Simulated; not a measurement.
Calculated quadrupolar parameters for CaAl₄Si₂H₂O₁₂

The cell is a computed structure from the Materials Project (it need not be an observed phase), taken as it stands.

Space group Cc (No. 9); a = 5.1535, b = 8.9336, c = 19.4143 Å, β = 95.61°.

```
site  Wyckoff  site symmetry       x       y       z
  Ca       4a              1  0.4992  0.5932  0.7492
 Al3       4a              1  0.5481  0.7433  0.3576
 Al5       4a              1  0.7498  0.0823  0.9990
 Al7       4a              1  0.2506  0.9151  0.9991
 Al9       4a              1  0.4624  0.9294  0.6404
Si11       4a              1  0.5351  0.9267  0.8543
Si13       4a              1  0.4526  0.7415  0.1439
 H15       4a              1  0.6371  0.3452  0.4381
 H17       4a              1  0.3666  0.6568  0.5613
 O19       4a              1  0.5472  0.4376  0.4474
 O21       4a              1  0.4564  0.5652  0.5508
 O23       4a              1  0.2333  0.1028  0.3193
 O25       4a              1  0.7872  0.8926  0.6786
 O27       4a              1  0.7115  0.2153  0.3304
 O29       4a              1  0.4635  0.0518  0.0514
 O31       4a              1  0.5436  0.9401  0.9386
 O33       4a              1  0.3917  0.7449  0.0595
 O35       4a              1  0.6229  0.2503  0.9467
 O37       4a              1  0.3620  0.9007  0.1776
 O39       4a              1  0.6375  0.0829  0.8207
 O41       4a              1  0.2673  0.2200  0.1676
```

One atom of each set is listed; the run and its k-mesh use a cell of 42 atoms with edges of 5.16, 5.16, 19.41 Å.

The numbers come from a DFT calculation (PBE, plane waves and PAW, scalar-relativistic, 420 eV cutoff, Γ-centred 5×5×1 k-points, Fermi–Dirac smearing 0.02 eV).

V_zz is the principal component of the electric field gradient with the largest magnitude, η = (V_xx − V_yy)/V_zz and C_Q = eQV_zz/h.

⁴³Ca: I = 7/2, Q = -40.80 mb; ²⁷Al: I = 5/2, Q = 146.6 mb; ²H: I = 1, Q = 2.858 mb; ¹⁷O: I = 5/2, Q = -25.58 mb. Quadrupole moments are those of Pyykkö's year-2017 table.

Question: Which values are expected at the nuclei?

Answer: 

| site | atoms | first shell | V_zz (10²¹ V/m²) | η | C_Q (MHz) |
| --- | --- | --- | --- | --- | --- |
| Ca | 2 | 6 O at 2.43–2.52 Å | -0.85 | 0.75 | 0.843 |
| Al3 | 2 | 4 O at 1.74–1.79 Å | -1.59 | 0.38 | -5.65 |
| Al5 | 2 | 6 O at 1.89–1.97 Å | 1.83 | 0.15 | 6.48 |
| Al7 | 2 | 6 O at 1.87–2.01 Å | -1.89 | 0.07 | -6.72 |
| Al9 | 2 | 4 O at 1.74–1.79 Å | -1.63 | 0.41 | -5.78 |
| Si11 | 2 | 4 O at 1.64–1.66 Å | -0.94 | 0.66 | – |
| Si13 | 2 | 4 O at 1.64–1.65 Å | -0.92 | 0.56 | – |
| H15 | 2 | 1 O at 0.97 Å | 4.17 | 0.05 | 0.288 |
| H17 | 2 | 1 O at 0.97 Å | 4.19 | 0.05 | 0.290 |
| O19 | 2 | 1 H at 0.97 Å, 2 Al at 1.91–1.92 Å | 12.30 | 0.50 | -7.61 |
| O21 | 2 | 1 H at 0.97 Å, 2 Al at 1.91–1.92 Å | 12.32 | 0.50 | -7.62 |
| O23 | 2 | 1 Si at 1.66 Å, 1 Al at 1.78 Å, angle 117°; also 1 Ca at 2.46 Å | 5.42 | 0.96 | -3.35 |
| O25 | 2 | 1 Si at 1.65 Å, 1 Al at 1.79 Å, angle 118°; also 1 Ca at 2.45 Å | 5.46 | 0.99 | -3.38 |
| O27 | 2 | 1 Si at 1.65 Å, 1 Al at 1.78 Å, angle 125°; also 1 Ca at 2.50 Å | 5.61 | 0.80 | -3.47 |
| O29 | 2 | 3 Al at 1.74–1.89 Å; also 1 H at 2.66 Å, 1 Si at 3.31 Å | -4.79 | 0.31 | 2.96 |
| O31 | 2 | 1 Si at 1.64 Å, 2 Al at 1.97–2.01 Å; also 2 Al at 3.24–3.30 Å | 6.21 | 0.78 | -3.84 |
| O33 | 2 | 1 Si at 1.64 Å, 2 Al at 1.96–2.01 Å; also 2 Al at 3.24–3.31 Å | 6.20 | 0.79 | -3.83 |
| O35 | 2 | 3 Al at 1.74–1.89 Å; also 1 H at 2.63 Å, 1 Si at 3.31 Å | -4.78 | 0.28 | 2.96 |
| O37 | 2 | 1 Si at 1.65 Å, 1 Al at 1.78 Å, angle 118°; also 1 Ca at 2.44 Å | 5.54 | 1.00 | -3.43 |
| O39 | 2 | 1 Si at 1.65 Å, 1 Al at 1.79 Å, angle 118°; also 1 Ca at 2.43 Å | -5.69 | 0.98 | 3.52 |
| O41 | 2 | 1 Si at 1.65 Å, 1 Al at 1.78 Å, angle 125°; also 1 Ca at 2.52 Å | 5.62 | 0.80 | -3.48 |

At H15 and H17 V_zz points along its bond to O (within 1°) in each case. At O19 and O21 V_zz points along its shortest bond, to H (within 5°) in each case. At O29 and O35 V_zz stands upright on the plane through its three neighbours (within 5°) in each case.

Si has no stable isotope with a ground-state quadrupole moment in the table, so no C_Q is given.

Where η is near 1 the sign of V_zz means little.

Run time: the run behind this (42 atoms in its input) took 84 s of wall time on one thread of Intel Xeon Platinum 8259CL (Skylake/Cascade Lake). Launch command: `dft run input.yaml --threads 1 --pin off --max-ram 2560MiB --backend cpu --events-out ev --progress --plain --runs-dir out`. The host was shared, so the time is rough. The program was a development build.
